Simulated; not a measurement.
**Where the states of HfGeS lie**

```
CELL_PARAMETERS angstrom
3.61000 0.00000 0.00000
0.00000 3.61000 0.00000
0.00000 0.00000 7.94000
ATOMIC_POSITIONS crystal
Hf 0.00000 0.50000 0.27500
Hf 0.50000 0.00000 0.72500
Ge 0.00000 0.00000 0.00000
Ge 0.50000 0.50000 0.00000
S 0.00000 0.50000 0.61700
S 0.50000 0.00000 0.38300
```

The cell is COD entry 1538439, as deposited and not checked against the literature; nothing was relaxed.

No spin–orbit coupling, which matters for the heavy atoms here.

All numbers below come from DFT, PBE, all-electron LAPW, scalar-relativistic.

Settings: a Γ-centred 7×7×3 k mesh, Fermi–Dirac smearing of 0.02 eV, basis error target 0.5 meV/atom, no spin polarisation.

**Question.** Which of the resolved shells contributes most within 0.3 eV of the Fermi level?

**Answer.** Hf 5d, with 64 % of all states there; Ge 4p follows with 11 %.

**Question.** Tabulate the density of states.

**Answer.** States per eV and cell, averaged over 0.6 eV, from -9.4 to 6.0 eV, with energies (bin centres) from the Fermi level; empty bins are left out. The partial columns, the largest 5 alone, are projections on Löwdin-orthogonalised atomic shells (those that the program's projection atoms carry: the occupied ones and, for some elements, an empty d or f shell; other empty shells have no column), summed over atoms of an element. Weights on diffuse s and p shells depend on that basis and aren't pure angular character.
| E (eV) | total | Hf 5d | S 3p | Ge 4p | Ge 4s | Hf 6s |
| --- | --- | --- | --- | --- | --- | --- |
| -9.2 | 0.71 | 0.09 | 0.02 | 0.21 | 0.36 | 0.02 |
| -8.6 | 0.88 | 0.13 | 0.02 | 0.19 | 0.51 | 0.01 |
| -8.0 | 0.54 | 0.08 | 0.03 | 0.15 | 0.26 | 0.01 |
| -7.4 | 1.56 | 0.24 | 0.73 | 0.25 | 0.18 | 0.13 |
| -6.8 | 3.84 | 0.66 | 2.38 | 0.31 | 0.12 | 0.26 |
| -6.2 | 2.02 | 0.35 | 1.05 | 0.33 | 0.16 | 0.07 |
| -5.6 | 2.90 | 0.49 | 1.38 | 0.62 | 0.19 | 0.13 |
| -5.0 | 3.86 | 0.83 | 2.38 | 0.38 | 0.06 | 0.12 |
| -4.4 | 5.05 | 1.02 | 3.04 | 0.70 | 0.10 | 0.05 |
| -3.8 | 3.32 | 0.76 | 1.61 | 0.77 | 0.07 | 0.03 |
| -3.2 | 2.26 | 0.56 | 0.66 | 0.89 | 0.08 | 0.03 |
| -2.6 | 3.96 | 1.33 | 0.79 | 1.63 | 0.06 | 0.05 |
| -2.0 | 3.08 | 1.31 | 0.54 | 1.08 | 0.05 | 0.03 |
| -1.4 | 1.19 | 0.49 | 0.16 | 0.44 | 0.05 | 0.01 |
| -0.8 | 0.98 | 0.51 | 0.10 | 0.27 | 0.05 | 0.01 |
| -0.2 | 0.37 | 0.22 | 0.02 | 0.08 | 0.03 | 0.00 |
| 0.4 | 2.15 | 1.48 | 0.18 | 0.21 | 0.08 | 0.05 |
| 1.0 | 4.12 | 2.80 | 0.29 | 0.30 | 0.19 | 0.11 |
| 1.6 | 5.57 | 3.47 | 0.32 | 0.51 | 0.40 | 0.24 |
| 2.2 | 6.03 | 3.84 | 0.37 | 0.54 | 0.35 | 0.28 |
| 2.8 | 4.37 | 2.69 | 0.45 | 0.37 | 0.17 | 0.28 |
| 3.4 | 5.17 | 2.68 | 0.76 | 0.51 | 0.19 | 0.47 |
| 4.0 | 4.12 | 1.71 | 0.65 | 0.58 | 0.11 | 0.49 |
| 4.6 | 3.72 | 1.14 | 0.42 | 0.81 | 0.12 | 0.44 |
| 5.2 | 2.67 | 0.70 | 0.24 | 0.79 | 0.08 | 0.27 |
| 5.8 | 3.02 | 0.67 | 0.26 | 0.84 | 0.14 | 0.31 |

Timing: the run behind this (6 atoms in its input) took 82 s on 2 threads (processor not recorded). The program was a development build.
